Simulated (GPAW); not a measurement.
**ZrSeS: changing the Hubbard U on Zr d**

The structure is trigonal, space group P3m1 (No. 156). The conventional cell has a = 3.750 Å, b = 3.750 Å, c = 6.235 Å, α = 90.00°, β = 90.00°, γ = 120.00°. Around Zr (site symmetry 3m) lie 3 S at 2.57 Å and 3 Se at 2.70 Å. Around Se (site symmetry 3m) lie 3 Zr at 2.70 Å. S (site symmetry 3m) is surrounded by 3 Zr at 2.57 Å.

The cell comes from a database or a generator and needn't be the stable form of this composition.

Kept alike: task band structure; functional PBEsol; k mesh 7 × 7 × 4; occupations fermi-dirac, width 0.05 eV; no spin polarisation. Program: GPAW, PAW data sets generated for this functional, cutoff 600 eV. The mesh is that of the run's cell of 3 atoms. No spin-orbit coupling.

| Hubbard U on Zr d, U (eV) | band gap (eV) | pressure (GPa) |
| --- | --- | --- |
| 0 | 0.619 | -2.65 |
| 1 | 0.757 | -1.82 |
| 2 | 0.906 | -0.98 |
| 3 | 1.062 | -0.11 |
| 4 | 1.224 | 0.77 |
| 6 | 1.548 | 2.56 |
| 8 | 1.853 | 4.40 |

Pressure is positive in compression; the values hold the error of the finite cutoff, so their zero can differ a little from the energy's minimum. U acts here on a shell without spin polarisation. Spin-orbit coupling, left out here, moves the band edges of heavy atoms and can close or invert small gaps. How U acts hangs on the program's projectors. Gaps are the smaller of the mesh's and the band path's.

Q: What does the Hubbard U on Zr d change here?

A: The band gap rises from 0.619 to 1.853 eV between 0 and 8 eV. U pushes filled shell states down and empty ones up. The mean slope is +0.15 eV per eV of U. The pressure rises from -2.65 to 4.40 GPa between 0 and 8 eV. U localises the shell and weakens its bonds, so the cell pushes outwards.

Wall time of the runs with 3 atoms in the input: PBEsol band structure, 2 min; PBEsol+U band structure (6 runs), 2 to 2.2 min each. They ran on one thread of Arm Neoverse V1. This isn't a like-for-like benchmark. The hosts were shared, so the times are rough.
